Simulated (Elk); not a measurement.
## Compton profiles of AlN (P6_3mc)

```
CELL_PARAMETERS angstrom
3.11300 0.00000 0.00000
-1.55650 2.69594 0.00000
0.00000 0.00000 4.98100
ATOMIC_POSITIONS crystal
Al 0.33333 0.66667 0.00000
Al 0.66667 0.33333 0.50000
N 0.33333 0.66667 0.38000
N 0.66667 0.33333 0.88000
```

The conventional cell has a = 3.113 Å, b = 3.113 Å, c = 4.981 Å, α = 90.00°, β = 90.00°, γ = 120.00°. Al (atom 1) is surrounded by 4 N at 1.89 Å. N (atom 3) is surrounded by 4 Al at 1.89 Å.

Unless marked otherwise, the numbers come from LDA, all-electron APW+lo in Elk 11.2.3 with local patches, scalar-relativistic. k mesh 8×8×6, Fermi-Dirac smearing of 0.027 eV, RKmax 7.5. Cell and positions are as listed in the database, not relaxed.

The momentum density of the 28 electrons in bands (cores left out) is summed up to 8 bohr⁻¹ and integrated over planes: J(p) = ∬ ρ(p) d²p⊥, in electrons a cell per bohr⁻¹, impulse approximation, no correlation correction.

(1) What are the directional profiles (Cartesian directions)?

(2) How many electrons have |p| along the first direction under 4 bohr⁻¹, and how large is the anisotropy?

## Answers

(1) 

| p (bohr⁻¹) | J[x] | J[y] | J[z] |
| --- | --- | --- | --- |
| 0.00 | 10.147 | 10.155 | 10.110 |
| 0.25 | 9.900 | 9.816 | 9.812 |
| 0.50 | 8.703 | 8.787 | 8.799 |
| 0.75 | 7.080 | 7.120 | 7.115 |
| 1.00 | 5.303 | 5.092 | 5.087 |
| 1.25 | 3.432 | 3.517 | 3.526 |
| 1.50 | 2.545 | 2.640 | 2.677 |
| 1.75 | 2.100 | 2.137 | 2.153 |
| 2.00 | 1.805 | 1.764 | 1.761 |
| 2.25 | 1.506 | 1.468 | 1.454 |
| 2.50 | 1.243 | 1.238 | 1.211 |
| 2.75 | 1.041 | 1.051 | 1.031 |
| 3.00 | 0.882 | 0.890 | 0.886 |
| 3.25 | 0.750 | 0.748 | 0.758 |
| 3.50 | 0.619 | 0.621 | 0.636 |
| 3.75 | 0.509 | 0.513 | 0.523 |
| 4.00 | 0.420 | 0.424 | 0.424 |

(2) Twice the area under J[x] is 26.35 (the cutoff trims the planes, and the coarse grid in p adds an error of a per cent or so) of 28; the rest lies at higher momentum, in the tails that orthogonality to the cores and any tightly bound shells give, or beyond the cutoff. Against J[x], the largest difference is J[z] − J[x] near p = 1.00, -0.216, or -2.1 % of J(0).

Keep in mind: the listed cell is idealised, measured hot or off later refinements; this read-out of Elk was held against a second program or published values on a few crystals only; momentum cutoff trims the tails of tight shells.

Run time: the Elk run behind this (4 atoms in its input, one SCF iteration) needed 1.7 min of wall time on 2 threads of Arm Neoverse V1. Launch command: `OMP_NUM_THREADS=2 elk`. The host was shared, so the time is rough.
